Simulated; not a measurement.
Calculated electric field gradients for TiGe₂ at a changed volume

The cell is a COD entry, relaxed with PBE at fixed cell and then changed (volume scaled by 1.06, ions relaxed).

```cif
data_TiGe2
_symmetry_space_group_name_H-M 'Fddd:1'
_symmetry_Int_Tables_number 70
_cell_length_a 5.1287
_cell_length_b 8.7626
_cell_length_c 9.0378
_cell_angle_alpha 90.000
_cell_angle_beta 90.000
_cell_angle_gamma 90.000
loop_
_atom_site_label
_atom_site_type_symbol
_atom_site_symmetry_multiplicity
_atom_site_Wyckoff_symbol
_atom_site_fract_x
_atom_site_fract_y
_atom_site_fract_z
Ti Ti 8 a 0.0000 0.0000 0.0000
Ge Ge 16 g 0.5000 0.5000 0.6707
```

One atom of each set is listed; the run and its k-mesh use a cell of 6 atoms with edges of 6.29, 5.20, 5.08 Å.

All values are calculated (DFT, PBE, plane waves and PAW, scalar-relativistic, 420 eV cutoff, Γ-centred 12×12×12 k-points, Fermi–Dirac smearing 0.05 eV), not measured.

V_zz is the principal component of the electric field gradient with the largest magnitude, η = (V_xx − V_yy)/V_zz and C_Q = eQV_zz/h.

⁴⁹Ti: I = 7/2, Q = 247.0 mb; Ge-73: I = 9/2, Q = -196.0 mb. Q values from Pyykkö, Mol. Phys. 116, 1328 (2018).

```
site  atoms                               first shell  V_zz (10²¹ V/m²)     η  C_Q (MHz)
  Ti      2                      10 Ge at 2.64–2.99 Å             -3.20  0.67      -19.1
  Ge      4  5 Ti at 2.64–2.99 Å, 9 Ge at 2.67–3.40 Å            -11.96  0.28       56.7
```

With no gap above 0.1 eV, as in a metal, the gradients converge slowly in k; expect changes of a tenth or more on a denser mesh.

Timing: the run behind this (6 atoms in its input) took 2.6 min on one thread of Intel Xeon Platinum 8488C (Sapphire Rapids), with a peak memory of 1.5 GiB. Launch command: `dft run input.yaml --threads 1 --pin off --max-ram 3072MiB --backend cpu --events-out ev --progress --plain --runs-dir out`. The host was shared with other jobs. The program was a development build.
